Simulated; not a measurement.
**Relaxing K2S5**

Theory: DFT PBE, scalar-relativistic, plane waves, PAW. Cutoff 420 eV, Γ-centred k mesh, Gaussian smearing, no spin polarisation in the final step.

This is the end of a relaxation of cell and atoms.

```
CELL_PARAMETERS angstrom
6.39032 0.00000 0.00000
0.00000 6.98377 0.00000
0.00000 0.00000 19.65948
ATOMIC_POSITIONS crystal
K 0.65355 0.11735 0.56571
K 0.34645 0.61735 0.93429
K 0.15355 0.38265 0.43429
K 0.84645 0.88265 0.06571
K 0.70022 0.58719 0.27794
K 0.29978 0.08719 0.22206
K 0.20022 0.91281 0.72206
K 0.79978 0.41281 0.77794
S 0.65565 0.32984 0.41385
S 0.34435 0.82984 0.08615
S 0.15565 0.17016 0.58615
S 0.84435 0.67016 0.91385
S 0.70143 0.06706 0.36753
S 0.29857 0.56706 0.13247
S 0.20143 0.43294 0.63247
S 0.79857 0.93294 0.86753
S 0.29893 0.30520 0.80352
S 0.70107 0.80520 0.69648
S 0.79893 0.19480 0.19648
S 0.20107 0.69480 0.30352
S 0.26927 0.15414 0.89386
S 0.73073 0.65414 0.60614
S 0.76927 0.34586 0.10614
S 0.23073 0.84586 0.39386
S 0.95106 0.14835 0.92126
S 0.04894 0.64835 0.57874
S 0.45106 0.35165 0.07874
S 0.54894 0.85165 0.42126
```

Energies over the elements count from the elements' standard structures at the same level, with no empirical corrections.

Question: What space group does it have?

Answer: P2_12_12_1 (No. 19). Conventional cell: a = 6.390 Å, b = 6.984 Å, c = 19.659 Å. Around K on Wyckoff site a (4 atoms of the primitive cell) lie 6 S at 3.23–3.46 Å (next S at 3.86 Å); K on Wyckoff site a (4 atoms of the primitive cell) is coordinated by 5 S at 3.23–3.50 Å (next S at 3.79 Å); S on Wyckoff site a (4 atoms of the primitive cell) has 1 S at 2.07 Å; around S on Wyckoff site a (4 atoms of the primitive cell) lie 2 S at 2.07–2.08 Å.

Question: What is its formation energy per atom?

Answer: -0.598 eV/atom.

Question: Is it a metal?

Answer: No, the gap on the 4×4×2 mesh is 1.69 eV.

The final run used a 4×4×2 mesh on its 28-atom cell and 0.02 eV smearing.

Cost: 3 runs of about 2.7 core-hours in all, on Arm Neoverse V1 (shared hosts).